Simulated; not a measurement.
Input and command of a calculation (plane waves; scalar-relativistic PAW potentials unless the input names others):

```yaml
crystal:
  lattice:
    - [5.4338342752, 5.4338342752, 5.4338342752]
    - [-5.4338342752, 5.4338342752, -5.4338342752]
    - [-5.4338342752, -5.4338342752, 5.4338342752]
  atoms:
    - { symbol: Ag, position: [0.7495289464, -0.0009752618, -0.0006890938] }
    - { symbol: Si, position: [0.749496011, 0.7530022711, 0.2458029798] }
    - { symbol: Si, position: [0.00283515, 0.7460384697, -0.0032005109] }
    - { symbol: Si, position: [0.7495310591, 0.4989797008, 0.4993408451] }
    - { symbol: Si, position: [-4.18359e-05, 0.5052764524, 0.2522728385] }
    - { symbol: Si, position: [0.2495066355, 0.4989711336, -0.0006915499] }
    - { symbol: Si, position: [0.7495267154, 0.2454449367, 0.7533997606] }
    - { symbol: Si, position: [-7.37983e-05, 0.2518871601, 0.5055954139] }
    - { symbol: Si, position: [0.2419828644, 0.2449314599, 0.2452676938] }
    - { symbol: Si, position: [0.4991038434, 0.2548039043, 0.0018429839] }
    - { symbol: Si, position: [0.0028990366, -0.0035524458, 0.746363529] }
    - { symbol: Si, position: [0.2495199895, -0.0010165712, 0.4993195627] }
    - { symbol: Si, position: [0.4990766584, 0.0014762422, 0.2552236634] }
    - { symbol: Si, position: [0.2570886556, 0.7524588224, 0.7528252989] }
    - { symbol: Si, position: [0.4961590415, 0.7430856968, 0.4930124546] }
    - { symbol: Si, position: [0.4961540708, 0.4926538156, 0.7434456293] }
    - { symbol: Si, position: [0.49468599, 0.0087849434, 0.0092107324] }
    - { symbol: Si, position: [0.4989333074, 0.749246532, 0.2457794961] }
    - { symbol: Si, position: [0.7494695886, 0.7343054642, -0.0105539647] }
    - { symbol: Si, position: [0.4966973159, 0.4950843373, 0.4954366312] }
    - { symbol: Si, position: [0.749515523, 0.5028484203, 0.2503758103] }
    - { symbol: Si, position: [9.76936e-05, 0.4960249371, 0.0001924556] }
    - { symbol: Si, position: [0.4989356056, 0.2454170062, 0.7496119678] }
    - { symbol: Si, position: [0.7495173509, 0.2500248442, 0.5032451956] }
    - { symbol: Si, position: [0.0043753508, 0.2636897589, 0.2640156142] }
    - { symbol: Si, position: [0.2457036187, 0.2486886486, -0.0015517222] }
    - { symbol: Si, position: [0.7495542095, -0.0109119489, 0.7346063043] }
    - { symbol: Si, position: [8.65881e-05, -0.000185352, 0.4963408572] }
    - { symbol: Si, position: [0.2456743578, -0.00189618, 0.2490245615] }
    - { symbol: Si, position: [0.002370872, 0.7479176159, 0.7482740999] }
    - { symbol: Si, position: [0.2533540765, 0.7525251333, 0.5022832693] }
    - { symbol: Si, position: [0.253333463, 0.501906925, 0.7528329663] }
  host:
    lattice:
      - [0.0, 2.7169171376, 2.7169171376]
      - [2.7169171376, 0.0, 2.7169171376]
      - [2.7169171376, 2.7169171376, 0.0]
    atoms:
      - { symbol: Si, position: [0.75, 0.75, 0.75] }
      - { symbol: Si, position: [0.5, 0.5, 0.5] }
total_charge: 1
basis:
  ecutwfc: 420
  xc_grid: 2
kpoints:
  mp_grid: { grid: [3, 3, 3], shift: [0.0, 0.0, 0.0] }
hamiltonian:
  xc: pbesol
  hubbard: { sites: [{ species: Ag, l: d, u_eff: -5.0 }] }
scf:
  occupations: { method: gaussian, width: 0.02 }
  max_iter: 100
output:
  forces: true
  eigenvalues: true
```

```bash
dft run input.yaml --threads 4 --pin off --max-ram 8192MiB --backend cpu --events-out ev --progress --plain --runs-dir out
```

Abridged log:
```
Ag: projections on atomic orbitals take those of the free atom [Ar 3d10] 4s2 4p6 4d10 5s1, of charge +0.00 (hamiltonian.pseudopotentials.projection_atoms); the dataset's partial waves leave at most 1.2e-5 of an orbital's norm unspanned inside its sphere
Si: projections on atomic orbitals take those of the free atom [Ne] 3s2 3p2, of charge +0.00 (hamiltonian.pseudopotentials.projection_atoms); the dataset's partial waves leave at most 6.1e-8 of an orbital's norm unspanned inside its sphere
Pseudopotentials: kind: paw
Pseudopotential: Ag, paw, valence charge 19, recommended cutoff 420 eV (normal)
Pseudopotential: Si, paw, valence charge 4, recommended cutoff 420 eV (normal)
Functional definition: PBEsol
Crystal: 32 atoms, lattice volume = 641.770 Å³
Basis set: ecut = 420 eV, 12527 PW (Γ), exchange–correlation on 128×128×128 points (8 copies of the dense FFT grid, shifted against one another)
Bands: 103, of which v1, the nominal top of the filled ones, is band 71 counted from 1 (70 counted from 0)
Symmetry: 1 space group operations
Space group: P1 (ITA 1), of the structure as read, at distance tolerance 8.6e-5 Å
k-points: 14 of 27 (time reversal used)
Initial density: superposition of atomic densities (chi_scale 0.1, normalization cell, long waves of neutral atoms scaled as one to the charged cell's electrons under a Hubbard term (reshape's long-wave potential 0.01 eV rms, cloud 2.56 Å wide))
Initial wavefunctions: pseudopotential atomic-orbital guess
Functional: x = pbesol(κ = 0.804, μ = 0.12345679), c = pbesol(β = 0.046)
SCF iter   1: F=—  HF=-26798.523693 eV  |F-HF|=—  |Δ(HF+E_count)|=         —  Δρ=5.94e-2  dr2=2.98e1  ethr=3.10e-3  ⟨swp⟩=6.0  Hψ=6540  notcnv=0  defer=171
SCF iter   2: F=—  HF=-26796.395504 eV  |F-HF|=—  |Δ(HF+E_count)|=    2.13e0  Δρ=4.12e-2  dr2=1.20e1  ethr=3.10e-3  ⟨swp⟩=4.0  Hψ=3563  notcnv=0  defer=338
SCF iter   3: F=—  HF=-26793.993599 eV  |F-HF|=—  |Δ(HF+E_count)|=    2.40e0  Δρ=1.77e-2  dr2=1.98e0  ethr=3.10e-3  ⟨swp⟩=3.0  Hψ=2795  notcnv=0  defer=347
SCF iter   4: F=—  HF=-26793.590894 eV  |F-HF|=—  |Δ(HF+E_count)|=   4.03e-1  Δρ=8.98e-3  dr2=8.13e-1  ethr=1.39e-3  ⟨swp⟩=2.2  Hψ=2239  notcnv=0  defer=345
SCF iter   5: F=—  HF=-26793.476174 eV  |F-HF|=—  |Δ(HF+E_count)|=   1.15e-1  Δρ=1.06e-3  dr2=7.26e-3  ethr=5.73e-4  ⟨swp⟩=2.0  Hψ=1697  notcnv=0  defer=345
SCF iter   6: F=—  HF=-26793.481053 eV  |F-HF|=—  |Δ(HF+E_count)|=   4.88e-3  Δρ=2.09e-4  dr2=1.68e-4  ethr=5.11e-6  ⟨swp⟩=2.0  Hψ=2749  notcnv=0  defer=345
SCF iter   7: F=—  HF=-26793.481100 eV  |F-HF|=—  |Δ(HF+E_count)|=   4.74e-5  Δρ=2.08e-4  dr2=4.46e-4  ethr=1.18e-7  ⟨swp⟩=2.0  Hψ=2092  notcnv=0  defer=345
SCF iter   8: F=—  HF=-26793.481030 eV  |F-HF|=—  |Δ(HF+E_count)|=   7.05e-5  Δρ=3.94e-5  dr2=1.90e-5  ethr=1.18e-7  ⟨swp⟩=2.0  Hψ=1688  notcnv=0  defer=345
SCF iter   9: F=—  HF=-26793.481218 eV  |F-HF|=—  |Δ(HF+E_count)|=   1.88e-4  Δρ=1.21e-5  dr2=2.06e-6  ethr=1.34e-8  ⟨swp⟩=2.0  Hψ=1613  notcnv=0  defer=345
SCF iter  10: F=-26793.481217 eV  HF=-26793.481218 eV  |F-HF|=4.48e-8  |Δ(HF+E_count)|=   2.85e-7  Δρ=2.28e-6  dr2=5.57e-8  ethr=7.04e-11  ⟨swp⟩=15.4  Hψ=10084  notcnv=0
SCF 1 converged in 10 iterations: F = -26793.481217 eV  dr2 = 5.57e-8
SCF converged after 10 iterations
Free energy (F): -26793.481217 eV
Harris-Foulkes:  -26793.481218 eV  (|F-HF|=4.48e-8)
Internal energy: -26793.478039 eV  (E = F + TS)
E sigma→0 (E₀):  -26793.479628 eV
Entropy (-TS):   -0.003178 eV (-0.099 meV/atom)
Fermi energy:    6.351322 eV
--- Forces (eV/Å), atoms counted from 1 ---
  atom   1  Ag     0.00078258    -0.00001680     0.00042212
  atom   2  Si    -0.00401337    -0.01231677     0.01333455
  atom   3  Si     0.01326725     0.00251771     0.01393168
  atom   4  Si     0.00126821    -0.00001344     0.00008500
  atom   5  Si    -0.01390384     0.01416299    -0.00399402
  atom   6  Si     0.00062854     0.00055645     0.00024628
  atom   7  Si    -0.00499266     0.01340344    -0.01361998
  atom   8  Si    -0.01337251    -0.00249089     0.01306178
  atom   9  Si     0.00434276     0.01254094     0.01254786
  atom  10  Si    -0.01324825     0.00228447    -0.01414225
  atom  11  Si     0.01258825     0.01397824     0.00368174
  atom  12  Si     0.00075066    -0.00054261    -0.00009093
  atom  13  Si    -0.01299172    -0.01264785     0.00308860
  atom  14  Si     0.00414017    -0.01281879    -0.01392699
  atom  15  Si     0.01202135    -0.00218971    -0.01306297
  atom  16  Si     0.01333156    -0.01299260    -0.00314578
  atom  17  Si     0.11897240     0.11476422     0.11283502
  atom  18  Si     0.00021544    -0.00694443    -0.00090607
  atom  19  Si    -0.11944776     0.11433612    -0.11272061
  atom  20  Si     0.00743488     0.00058266     0.00160657
  atom  21  Si    -0.00757114    -0.00140014     0.00189898
  atom  22  Si    -0.00008472     0.00593547     0.00004144
  atom  23  Si     0.00019342    -0.00005272    -0.00491299
  atom  24  Si    -0.00675130     0.00229408    -0.00224536
  atom  25  Si     0.12021084    -0.11537727    -0.11241562
  atom  26  Si     0.00002066     0.00641595    -0.00034427
  atom  27  Si    -0.12044373    -0.11545361     0.11276688
  atom  28  Si     0.00032349     0.00095181     0.00564191
  atom  29  Si    -0.00036050    -0.00080768     0.00618589
  atom  30  Si     0.00783378    -0.00146044    -0.00107030
  atom  31  Si    -0.00063842     0.00036199    -0.00552827
  atom  32  Si    -0.00050424    -0.00758749     0.00078166
Occupation matrices written to <dir>
```

Task: What is wrong with this input?

Result: The fault is an enormous or negative U (hamiltonian.hubbard: not typed → {"sites": [{"species": "Ag", "l": "d", "u_eff": -5.0}]}, the first being the value of the sound run). Setting it back cures it. The run converged all the same, with an energy at zero smearing 29.46 meV/atom below the reference's (the Hamiltonian itself differs), largest force 0.201 eV/Å, no gap on the mesh, so convergence alone doesn't show that an input is right. A reference run on usual settings, whose relaxation ended at this geometry, converged, and the end of its own relaxation has largest force 0.004 eV/Å, no gap on the mesh.

It took 51 s on 4 threads of Intel(R) Xeon(R) Processor @ 2.10GHz (Emerald Rapids), with other jobs on the host, peak memory 2.2 GiB.